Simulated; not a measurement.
Trial structures of AlCl3: starts and ends

These are results of DFT PBE, scalar-relativistic, plane waves, PAW, not measurements. Settings: cutoff 420 eV, Γ-centred meshes spaced at most about 0.3 Å⁻¹, and about 0.25 Å⁻¹ or finer for metals (2π included), Gaussian smearing. No spin polarisation in the final relaxations.

Each guess was relaxed in cell and atoms at zero pressure, within the symmetry of its start. These are static total energies at zero pressure. Coordination counts Cl atoms around Al (those within 1.25 times the shortest such distance or 1.15 times the sum of covalent radii, 1.27 where that leaves under three; a plus sign parts nearer from farther groups).

```tsv
guess	made from	start group	V start (Å³/atom)	end group	V end (Å³/atom)	coordination at the end	gap on mesh (eV)	E over the lowest end (meV/atom)
1	random cell	R-3m	25.4	Pm-3m (ReO3)	25.8	Al 6	0.57	311
2	random cell	P6mm	30.4	?	?	?	?	?
3	random cell	P-6m2	27.1	P-6m2	50.4	Al 2	0	1226
4	a cell as deposited in COD	C2/m	22.1	C2/m	26.7	Al 6	5.29	0
5	random cell	P3m1	29.6	P-6m2	78.6	Al 3	4.88	175
6	random cell	P-62m	24.9	P-62m	32.6	Al 6	3.90	189
```

Guess 2 as it starts:

```xyz
4
Lattice="5.2093 0.0000 0.0000 -2.6047 4.5114 0.0000 0.0000 0.0000 5.1778" Properties=species:S:1:pos:R:3 pbc="T T T"
Al    0.0000    0.0000    3.6669
Cl    0.0000    3.0076    1.2868
Cl    2.6047    1.5038    1.2868
Cl    0.0000    0.0000    0.6115
```

Question: Predict the end of this guess and its energy over the lowest end.

Answer: It ends in the anti-Li3N type, space group P6/mmm (No. 191), with a = 4.737 Å, c = 4.575 Å, 22.2 Å³/atom and no gap. It lies 0.75 eV/atom over the lowest end, above guess 1 and below guess 3. Counting Cl atoms around Al, this end has Al 2+6 and the lowest (guess 4) has Al 6.

```cif
data_structure
_symmetry_space_group_name_H-M 'P6/mmm'
_symmetry_Int_Tables_number 191
_cell_length_a 4.7375
_cell_length_b 4.7375
_cell_length_c 4.5747
_cell_angle_alpha 90.000
_cell_angle_beta 90.000
_cell_angle_gamma 120.000
_cell_volume 88.92
loop_
_atom_site_label
_atom_site_type_symbol
_atom_site_symmetry_multiplicity
_atom_site_Wyckoff_symbol
_atom_site_fract_x
_atom_site_fract_y
_atom_site_fract_z
_atom_site_occupancy
Al1 Al 1 a 0.00000 0.00000 0.00000 1
Cl1 Cl 2 c 0.33333 0.66667 0.00000 1
Cl2 Cl 1 b 0.00000 0.00000 0.50000 1
```

Energies over the elements count from the elements' standard structures at the same level (Cl₂ as a molecule), with no fitted energy shifts.

Question: Is the lowest end bound against the elements?

Answer: Yes: its formation energy is −1.558 eV/atom. Whether it is stable depends on the other phases of the system, which aren't compared here.

For metals, differences of a few meV/atom aren't resolved. Weakly bound directions are ill-defined at this level, which has no dispersion term (C2/m, P-6m2 at 78.6 Å³/atom, P-62m, P-6m2 at 50.4 Å³/atom), and this can change margins and order among such cells. Kohn–Sham gaps at this level usually fall short of measured ones. Cells relaxed within their symmetry can be saddle points. Some structure types and database cells were kept out of the candidates from the start, so a known form may be missing.

Cost: 6 of the runs behind this (PBE cell relaxation; inputs of 4 to 8 atoms) took 18 to 94 s of wall time each (median 69 s), on one thread of Intel Xeon at 2.5 GHz (Skylake/Cascade Lake). Launch command: `dft run input.yaml --threads 1 --pin off --max-ram 2560MiB --backend cpu --events-out ev --progress --plain --runs-dir out`. The hosts were shared, and the program was a development build.
